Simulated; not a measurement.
**Calculated with an electronic-structure code: CaPtO₃, settings compared**

Launch command:

```bash
dft run input.yaml --threads 1 --pin off --max-ram 2560MiB --backend cpu --events-out ev --progress --plain --runs-dir out
```

The input file (plane waves):

```yaml
crystal:
  lattice:
    - [3.143911, 0.0, 0.0]
    - [1.571956, -4.988865, 0.0]
    - [0.0, 0.0, -7.394614]
  atoms:
    - { symbol: O, position: [0.916, 0.168, 0.75] }
    - { symbol: O, position: [0.084, 0.832, 0.25] }
    - { symbol: Ca, position: [0.2508, 0.4984, 0.75] }
    - { symbol: Ca, position: [0.7492, 0.5016, 0.25] }
    - { symbol: O, position: [0.6245, 0.751, 0.9553] }
    - { symbol: O, position: [0.3755, 0.249, 0.4553] }
    - { symbol: O, position: [0.3755, 0.249, 0.0447] }
    - { symbol: O, position: [0.6245, 0.751, 0.5447] }
    - { symbol: Pt, position: [0.0, 0.0, 0.0] }
    - { symbol: Pt, position: [0.0, 0.0, 0.5] }
  symmetry: { tolerance: 0.0003 }
kpoints:
  mp_grid: { grid: [6, 6, 3], shift: [0, 0, 0] }
magnetization:
  spin_polarized: false
scf:
  occupations: { method: fermi_dirac, width: 0.0132 }
hamiltonian:
  pseudopotentials: { kind: paw }
  xc: r2scan
basis:
  ecutwfc: 500
output:
  forces: true
  stress: true
  eigenvalues: true
  write_density: true
  write_potential: true
  elf: true
  volumetric_format: npy
```

Origin of the cell: a database entry, scaled a little.

Output of this run (shortened):

```
Pseudopotentials: kind: paw
Pseudopotential: O, paw, valence charge 6, recommended cutoff 500 eV (meta_gga), O.paw
Pseudopotential: Ca, paw, valence charge 10, recommended cutoff 500 eV (meta_gga), Ca.paw
Pseudopotential: Pt, paw, valence charge 18, recommended cutoff 500 eV (meta_gga), Pt.paw
Functional definition: r2SCAN
  exchange = r2scan_x(k0 = k0, k1 = k1, a1 = a1)
  correlation = r2scan_c
Crystal: 10 atoms, lattice volume = 115.981 Å³
Basis set: ecut = 500 eV, 2985 PW (Γ), exchange–correlation on 96×160×216 points (64 copies of the dense FFT grid, shifted against one another)
Bands: 56, of which v1, the nominal top of the filled ones, is band 46 counted from 1 (45 counted from 0)
Symmetry: 8 space group operations
[… 11 lines left out …]
Initial density: superposition of atomic densities (neutral atoms: chi_scale 0, normalization atom), corrected by the library's trained network
Functional: x = r2scan, c = r2scan; τ floored in thin density (d = 2e-4 eV/Å³)
SCF iter   1: F=—  HF=-32130.433737 eV  Δρ=1.20e-2  dr2=1.15e-1  dr2_τ=6.44e-1  defer=3
SCF iter   2: F=—  HF=-32130.694874 eV  Δρ=6.51e-3  dr2=2.37e-2  dr2_τ=3.84e-3  defer=156
SCF iter   3: F=—  HF=-32130.694261 eV  Δρ=1.90e-3  dr2=3.22e-3  dr2_τ=6.13e-4  defer=156
SCF iter   4: F=—  HF=-32130.694196 eV  Δρ=6.12e-4  dr2=2.36e-4  dr2_τ=6.04e-5  defer=156
SCF iter   5: F=—  HF=-32130.694250 eV  Δρ=1.44e-4  dr2=2.50e-5  dr2_τ=3.16e-6  defer=156
SCF iter   6: F=—  HF=-32130.694245 eV  Δρ=5.69e-5  dr2=3.25e-6  dr2_τ=4.74e-7  defer=156
SCF iter   7: F=—  HF=-32130.694245 eV  Δρ=2.15e-5  dr2=4.00e-7  dr2_τ=7.13e-8  defer=156
SCF iter   8: F=-32130.694245 eV  HF=-32130.694245 eV  Δρ=4.25e-6  dr2=1.88e-8  dr2_τ=1.42e-9
SCF 1 converged in 8 iterations: F = -32130.694245 eV  dr2 = 1.88e-8
SCF converged after 8 iterations
Free energy (F): -32130.694245 eV
Harris-Foulkes:  -32130.694245 eV  (|F-HF|=6.84e-9)
Internal energy: -32130.694245 eV  (E = F + TS)
E sigma→0 (E₀):  -32130.694245 eV
Fermi energy:    12.488471 eV
--- Per-component energies (eV) ---
  E_band       = -814.966579
  E_kinetic    = 2883.469790
  E_local      = -7418.164921  (includes V_loc(G=0)·N_el)
  E_nonlocal   = 813.234782
  E_hartree    = 2714.831762
  E_xc         = -1214.641660
  E_vxc        = -1695.590923  (∫ρ·V_xc dr)
  E_paw        = -21643.274847  (= ΣΔE_a)
  E_vpaw       = -933.312270  (= ΣTr[D̂ρ^β])
  E_aug_tail   = 0.006706  (compensation charges beyond the density's cutoff)
  E_vtau       = 105.724702  (kinetic-family band-sum trace: ∫τ·v_τ [+ j·A + Jᵃ·Aᵃ] dr)
  E_ewald      = -8265.059892
  E_core_change = -1.095965  (= ΣΔE_core)
  E_smearing   = -0.000000  (= −TS)
  Σ components = -32130.694245   (vs F -32130.694245, Δ=0.00e0)
--- Forces (eV/Å), atoms counted from 1 ---
  atom   1  O     -0.000000     0.185667     0.000000
  atom   2  O      0.000000    -0.185667    -0.000000
[… 3 lines left out …]
  atom   6  O      0.000000    -0.574575     0.252271
  atom   7  O      0.000000    -0.574575    -0.252271
  atom   8  O     -0.000000     0.574575    -0.252271
  atom   9  Pt     0.000000     0.000000     0.000000
  atom  10  Pt     0.000000     0.000000    -0.000000
  max |Σ_I F_I| component: 1.11e-16 eV/Å
--- Stress (GPa, compression-positive) ---
        1.837727       0.000000       0.000000
        0.000000      -0.124654      -0.000000
        0.000000      -0.000000      -3.791827
  P = ⅓ Tr σ = -0.6929 GPa (-6.929 kbar)
```

The same input was run again with these changes:

1. `kpoints.mp_grid.grid` [6, 6, 3] → [5, 5, 2]; `total_charge` default → 1; `hamiltonian.xc` r2scan → pbe
2. `scf.occupations.width` 0.0132 → 0.3; `kpoints.mp_grid.shift` [0, 0, 0] → [0.5, 0.5, 0.5]
3. `hamiltonian.hubbard` default → { sites: [{ species: Pt, l: d, u_eff: 5.0 }], double_counting: amf }
4. `crystal.symmetry` misspelt as SYMMETRY; `scf.max_iter` default → 50

```tsv
run	end	SCF iterations	P (GPa)	max force component (eV/Å)	moment (μB)	ΔE(σ→0) (meV/atom)
base	converged	8	-0.69	0.575	–	0
1	converged	9	–	0.925	–	–
2	converged	8	-0.27	0.597	–	6.76
3	converged	10	-1.22	0.530	–	–
4	input refused	0	–	–	–	–
```

Energies are compared only where functional, datasets, charge and starting cell are the same.

Not properties of the system: run 1 (too coarse or loose: `kpoints.mp_grid.grid` = [5, 5, 2]), run 2 (too coarse or loose: `scf.occupations.width` = 0.3).

Caveats of the base run: no spin-orbit coupling, though heavy elements are present.

Run 1: charged cell with a uniform background, whose pressure depends on convention; no moments, though an odd count or open d shells may carry them; the k mesh is coarse if the cell is a metal.
Run 2: the k mesh is coarse if the cell is a metal; the k mesh keeps only part of the crystal's symmetry; wide smearing.

The base run ran for 13 s of wall time on 1 CPU thread(s) of a shared host, from the program's own first density.
